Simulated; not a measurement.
Wanted: the native input for a run.

```
Task                : band structure
Functional          : r2SCAN
Potentials or basis : all-electron LAPW, scalar-relativistic
Cutoff              : 320 eV (chosen from the basis error)
Basis error allowed : 0.001 eV/atom
k mesh              : 13 × 13 × 13
Occupations         : fermi-dirac, width 0.05 eV
Spin                : collinear spin, ferromagnetic start
Starting moments    : [1.0] μB
```

Ni:

```
CELL_PARAMETERS angstrom
0.00000 1.73757 1.73757
1.73757 0.00000 1.73757
1.73757 1.73757 0.00000
ATOMIC_POSITIONS crystal
Ni 0.00000 0.00000 0.00000
```

These files were run (other wordings do the same):

input.yaml

```yaml
crystal:
  lattice:
    - [0.0, 1.737572933, 1.737572933]
    - [1.737572933, 0.0, 1.737572933]
    - [1.737572933, 1.737572933, 0.0]
  atoms:
    - { symbol: Ni, position: [0.0, 0.0, 0.0], spin: 1.0 }
kpoints:
  mp_grid: { grid: [13, 13, 13] }
  band_path:
    path:
      - [0.0, 0.0, 0.0]
      - [0.5, 0.0, 0.5]
      - [0.5, 0.25, 0.75]
      - [0.375, 0.375, 0.75]
      - [0.0, 0.0, 0.0]
      - [0.5, 0.5, 0.5]
      - [0.625, 0.25, 0.625]
      - [0.5, 0.25, 0.75]
    npoints: 12
scf:
  occupations: { method: fermi_dirac, width: 0.05 }
hamiltonian:
  xc: r2scan
  pseudopotentials: { kind: all_electron, lapw: { basis_error: 0.001 } }
magnetization:
  spin_polarized: true
output:
  forces: true
  stress: true
  eigenvalues: true
```

Potentials or basis: all-electron LAPW, scalar-relativistic.

Launch:

```sh
$ dft run input.yaml --threads 2 --pin off --max-ram 6144MiB --backend cpu --events-out ev --progress --plain --runs-dir out
```

Results of the run:

```yaml
Pressure: 0.2 GPa
Band_gap_along_the_path: none (metal or under the smearing width)
Net_moment: 0.71 μB per cell
Absolute_moment: 0.88 μB per cell
Site_moments: Ni +0.76 μB
```

Wall time 26 s on 2 threads of Arm Neoverse V1 (shared host), peak memory 0.42 GiB.
